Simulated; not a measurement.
A crystal relaxed with r2SCAN has space group I-4 (No. 82) and a = 6.358 Å, c = 12.578 Å.

```
atom  site       x       y       z
  Cd    2a  0.0000  0.0000  0.0000
  Xx    2b  0.5000  0.5000  0.0000
  Xx    2d  0.5000  0.0000  0.2500
  Te    8g  0.7681  0.2730  0.1362
```

With r2SCAN the gap is 1.35 eV and direct, at Γ. The HSE06 gap is direct at Γ: 1.66 eV. Meshes: r2SCAN 6×6×6, HSE06 4×4×4.

Q: Which element is Xx?
A. Ga
B. In
C. Tl
D. B

A: B. Xx is In: CdIn2Te4 (I-4) from a database of computed structures. Cd is surrounded by 4 Te at 2.85 Å; In is surrounded by 4 Te at 2.81 Å; In is surrounded by 4 Te at 2.82 Å; Te is surrounded by 2 In at 2.81–2.82 Å and 1 Cd at 2.85 Å.

The values are computed, spin-unpolarised, and not measurements.

No spin-orbit coupling is included; it can move band edges with weight on the heavy atoms by tenths of an eV.

Time and hardware: 7 timed runs behind this (inputs of 7 atoms) took 33 s to 4.5 min of wall time each (median 2 min), on 2 threads of AMD EPYC 7R13 (Zen 3), plus one NVIDIA H100 GPU for 2 of the runs. The hosts were shared, so the times are rough. The program was a development build.
